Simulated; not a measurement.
**A point defect in Al3GaN4**

Method: DFT PBE, scalar-relativistic, plane waves, PAW. (420 eV cutoff, 2×2×2 k-mesh, shifted by half a step, Gaussian smearing of 0.01 eV, collinear spin)

Host crystal, relaxed:

```
Al Ga N
1.0
     4.43865    0.00000    0.00000
     0.00000    4.43865    0.00000
     0.00000    0.00000    4.43865
Al Ga N
3 1 4
Direct
  0.50000 0.50000 0.00000
  0.50000 0.00000 0.50000
  0.00000 0.50000 0.50000
  0.00000 0.00000 0.00000
  0.74405 0.74405 0.25595
  0.74405 0.25595 0.74405
  0.25595 0.74405 0.74405
  0.25595 0.25595 0.25595
```

Supercell of 32 atoms, rows in host cell vectors: -1 1 1; 1 -1 1; 1 1 -1. Atoms relax at the host's cell, keeping the symmetry that the supercell leaves at the site. The cell is small, so energies carry finite-size errors of tenths of an eV. The host's Kohn–Sham gap is 3.30 eV. Atoms are taken from and returned to the elements' standard states. Charged cells are corrected for image charges with the computed static dielectric tensor (mean 9.1) and aligned with the host's potential at far atoms (alignment terms reach 0.02 eV; the program doubts the alignment in some charges, where it is up to 0.02 eV). No band-filling term is added, and the Fermi level counts from the host's valence band top.

The defect is a foreign atom on a Ga site at (0.000, 0.000, 0.000) of the host cell.

| charge | E_f at the valence band top (eV) | over the neutral state (eV) | moment (μB) | largest move (Å) | atoms near the site |
| --- | --- | --- | --- | --- | --- |
| +1 | 3.86 | -0.26 | 3.00 | 0.03 | 4 N at 1.98 Å |
| 0 | 4.11 | 0.00 | 2.00 | 0.04 | 4 N at 2.00 Å |
| -1 | 5.40 | 1.29 | 1.00 | 0.07 | 4 N at 2.04 Å |

Among the charges computed the stable one is +1 at the valence band top, changing to 0 at 0.26 eV, changing to -1 at 1.29 eV. In charge 0, -1 the cell has partly filled bands: a level of the defect may be part filled, the carrier may sit in the host's bands, or levels may cross between the k points, so transitions that involve it are doubtful.

**Question.** Which element is it? Judge by the nearest distance in charge 0 and covalent radii.
A. Nb
B. Re
C. F
D. N
E. Cu

**Answer.** E. The nearest neighbour is N at 2.00 Å, and the summed covalent radii with N are 2.03 Å for Cu, 1.28 Å for F, 1.42 Å for N, 2.35 Å for Nb, 2.22 Å for Re, so Cu fits best. Bonds can miss such sums by a tenth of an ångström or more.

Run times: 8 of the runs behind this took 1.9 to 40 s of wall time each (median 16 s), on 1 to 4 threads of Arm Neoverse V1 or Intel Xeon Platinum 8488C (Sapphire Rapids), where recorded. Of these: PBE single point, 4.7 s on 4 threads; PBE relaxation (3 runs), 38 to 40 s each on 4 threads. Launch command of the longest: `dft run input.yaml --threads 4 --pin off --max-ram 10240MiB --backend cpu --events-out ev --progress --plain --runs-dir out`. Each time covers all that its run computed. Some machines were shared, and the program was a development build.
